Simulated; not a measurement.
I need the orbital character of the bands of NbIr₃, space group Pm-3m. Use the Python package of the program (0.2.0). Settings: PBEsol, PAW, cutoff 380 eV, 5×5×5 k-points, cold smearing of 0.1 eV.

```
Nb Ir
1.0
     3.89300    0.00000    0.00000
     0.00000    3.89300    0.00000
     0.00000    0.00000    3.89300
Nb Ir
1 3
Direct
  0.00000 0.00000 0.00000
  0.00000 0.50000 0.50000
  0.50000 0.00000 0.50000
  0.50000 0.50000 0.00000
```

Script `fatbands_nbir3.py`:
```python
from pathlib import Path
import warnings

import dft as az
import pandas as pd

TOLERANCE = 1e-05
ECUT = 380
MESH = (5, 5, 5)
OCCUPATIONS = "cold"

warnings.simplefilter("ignore", az.DeckWarning)

xtal = (
    az.Lattice.of((3.893, 0.0, 0.0), (0.0, 3.893, 0.0), (0.0, 0.0, 3.893))
    .atom("Nb", (0.0, 0.0, 0.0))
    .atom("Ir", (0.0, 0.5, 0.5))
    .atom("Ir", (0.5, 0.0, 0.5))
    .atom("Ir", (0.5, 0.5, 0.0))
)

points = {"G": (0.0, 0.0, 0.0), "X": (0.0, 0.5, 0.0), "M": (0.5, 0.5, 0.0), "R": (0.5, 0.5, 0.5)}
model = (
    xtal.calculation()
    .scf(tolerance=TOLERANCE, algorithm="density_mixing")
    .basis(ECUT, density_ratio=6)
    .kpoints(*MESH, shift=0.5)
    .occupations(OCCUPATIONS)
    .accuracy("low")
    .functional(az.Functional.PBESOL)
    .band_structure(list(points.values()), intervals=1)
    .fat_bands()
)
planned = model.session().plan(threads=1)
facts = planned.describe()
print("plan:", facts["n_bands"], "bands,", len(facts["kpoints_frac"]), "k-points, plane waves", facts["n_pw_range"], "grid", facts["fft_dense"])
out = planned.execute()
rep = out.report
file = Path(out.write_results("results")) / "fatbands.tsv"
names = file.read_text().splitlines()[0].lstrip("# ").split("\t")
table = pd.read_csv(file, sep="\t", comment="#", names=names)
near = table[table.e_minus_ef.abs() < 4]
for ik, label in enumerate(points):
    print(label)
    for _, row in near[near.ik == ik].iterrows():
        main = row[names[4:]].astype(float).nlargest(2)
        print(f"   band {int(row.band):3d} {row.e_minus_ef:7.3f} eV  " + ", ".join(f"{k} {v:.2f}" for k, v in main.items()))
```

```console
$ python fatbands_nbir3.py
plan: 39 bands, 10 k-points, plane waves [968, 1008] grid [32, 32, 32]
G
   band  23  -2.843 eV  ir1_l2_5D 0.37, ir2_l2_5D 0.26
   band  24  -2.843 eV  ir3_l2_5D 0.32, ir2_l2_5D 0.27
   band  25  -2.843 eV  ir3_l2_5D 0.32, ir2_l2_5D 0.30
   band  26  -0.315 eV  ir3_l2_5D 0.43, ir1_l2_5D 0.34
   band  27  -0.315 eV  ir2_l2_5D 0.46, ir1_l2_5D 0.28
   band  28   1.144 eV  ir1_l2_5D 0.33, ir2_l2_5D 0.33
   band  29   1.769 eV  ir2_l2_5D 0.47, ir1_l2_5D 0.43
   band  30   1.769 eV  ir2_l2_5D 0.49, ir3_l2_5D 0.44
   band  31   1.769 eV  ir1_l2_5D 0.50, ir3_l2_5D 0.46
   band  32   2.578 eV  nb0_l1_4P 0.00, ir1_l1_5P 0.00
   band  33   2.578 eV  nb0_l1_4P 0.00, ir2_l1_5P 0.00
   band  34   2.578 eV  nb0_l1_4P 0.00, ir2_l1_5P 0.00
   band  35   3.140 eV  nb0_l2_4D 0.57, ir3_l2_5D 0.16
   band  36   3.140 eV  nb0_l2_4D 0.57, ir1_l2_5D 0.15
X
   band  24  -3.742 eV  ir2_l2_5D 0.73, nb0_l2_4D 0.24
   band  25  -3.742 eV  ir2_l2_5D 0.73, nb0_l2_4D 0.24
   band  26  -2.508 eV  ir1_l2_5D 0.39, ir3_l2_5D 0.39
   band  27  -2.029 eV  ir2_l2_5D 0.79, ir2_l0_6S 0.13
   band  28  -1.498 eV  ir1_l2_5D 0.45, ir3_l2_5D 0.45
   band  29  -1.404 eV  ir1_l2_5D 0.54, ir3_l2_5D 0.45
   band  30  -1.404 eV  ir3_l2_5D 0.54, ir1_l2_5D 0.45
   band  31   0.149 eV  ir1_l2_5D 0.50, ir3_l2_5D 0.50
   band  32   0.373 eV  nb0_l2_4D 0.73, ir2_l2_5D 0.25
   band  33   0.373 eV  nb0_l2_4D 0.73, ir2_l2_5D 0.25
   band  34   1.202 eV  nb0_l2_4D 0.76, nb0_l0_5S 0.16
   band  35   1.775 eV  ir1_l2_5D 0.50, ir3_l2_5D 0.50
   band  36   2.069 eV  nb0_l2_4D 0.60, ir2_l2_5D 0.40
M
   band  21  -3.930 eV  ir1_l2_5D 0.48, ir2_l2_5D 0.48
   band  22  -3.880 eV  ir1_l2_5D 0.77, ir1_l0_6S 0.10
   band  23  -3.880 eV  ir2_l2_5D 0.77, ir2_l0_6S 0.10
   band  24  -3.788 eV  ir3_l2_5D 0.71, nb0_l2_4D 0.26
   band  25  -3.788 eV  ir3_l2_5D 0.71, nb0_l2_4D 0.26
   band  26  -3.601 eV  ir3_l2_5D 0.84, nb0_l2_4D 0.12
   band  27  -2.632 eV  nb0_l2_4D 0.76, nb0_l0_5S 0.13
   band  28  -2.036 eV  ir3_l2_5D 0.99, ir1_l1_5P 0.00
   band  29  -1.908 eV  ir2_l2_5D 0.92, ir1_l2_5D 0.07
   band  30  -1.908 eV  ir1_l2_5D 0.92, ir2_l2_5D 0.07
   band  31  -1.049 eV  ir1_l2_5D 0.50, ir2_l2_5D 0.50
   band  32  -0.936 eV  ir1_l2_5D 0.50, ir2_l2_5D 0.50
   band  33   0.960 eV  nb0_l2_4D 0.99, ir1_l1_5P 0.00
   band  34   1.047 eV  nb0_l2_4D 0.72, ir3_l2_5D 0.28
   band  35   1.047 eV  nb0_l2_4D 0.72, ir3_l2_5D 0.28
   band  36   3.201 eV  ir1_l0_6S 0.34, ir2_l2_5D 0.33
   band  37   3.201 eV  ir2_l0_6S 0.34, ir1_l2_5D 0.33
R
   band  20  -3.488 eV  ir1_l2_5D 0.38, ir2_l2_5D 0.32
   band  21  -3.488 eV  ir3_l2_5D 0.49, ir2_l2_5D 0.29
   band  22  -3.488 eV  ir1_l2_5D 0.40, ir2_l2_5D 0.39
   band  23  -2.879 eV  ir1_l2_5D 0.62, nb0_l2_4D 0.17
   band  24  -2.879 eV  ir2_l2_5D 0.47, ir3_l2_5D 0.29
   band  25  -2.879 eV  ir3_l2_5D 0.37, ir2_l2_5D 0.31
   band  26  -2.403 eV  ir1_l2_5D 0.41, nb0_l2_4D 0.31
   band  27  -2.403 eV  ir3_l2_5D 0.44, nb0_l2_4D 0.31
   band  28  -0.383 eV  ir1_l1_5P 0.00, ir2_l1_5P 0.00
   band  29   0.394 eV  nb0_l1_4P 0.00, ir1_l1_5P 0.00
   band  30   0.394 eV  nb0_l1_4P 0.00, ir3_l1_5P 0.00
   band  31   0.394 eV  nb0_l1_4P 0.00, ir2_l1_5P 0.00
   band  32   1.201 eV  ir2_l2_5D 0.37, ir3_l2_5D 0.31
   band  33   1.201 eV  ir3_l2_5D 0.38, ir2_l2_5D 0.32
   band  34   1.201 eV  ir1_l2_5D 0.39, ir2_l2_5D 0.31
   band  35   2.898 eV  nb0_l2_4D 0.44, ir3_l2_5D 0.22
   band  36   2.898 eV  nb0_l2_4D 0.44, ir1_l2_5D 0.23
   band  37   2.898 eV  nb0_l2_4D 0.44, ir2_l2_5D 0.22
   band  38   3.330 eV  nb0_l2_4D 0.69, ir1_l2_5D 0.20
```

Caveats:
- The settings weren't tested for convergence.
- The cutoff lies under the one recommended for these potentials.
- No spin polarisation was allowed.
- The computed bands are complete only to about 3.3 eV above the Fermi level.
- The mesh is modest for a metal, so energies can be off by several to tens of meV an atom and pressures by half a GPa or more; differences at equal mesh fare better.
- The starting cell is as deposited in a crystallographic database; the results hold for this polymorph, which needn't be the stable one.
- Gaps and levels are Kohn-Sham values on a finite set of k-points, without spin-orbit coupling.
- Energies are less the Fermi level and bands count from 0. Only the largest channels are printed, equivalent atoms hold more, and in degenerate sets the split between sites is arbitrary; shells that the potentials lack have no channel.
- The script silences the warnings on its input, which a real study should read.
- Wall time of the script: 2.9 s on 1 thread of Arm Neoverse V1, on a shared host, peak memory 0.41 GiB.

(Lines on the test bed's own set-up are left out of the output.)
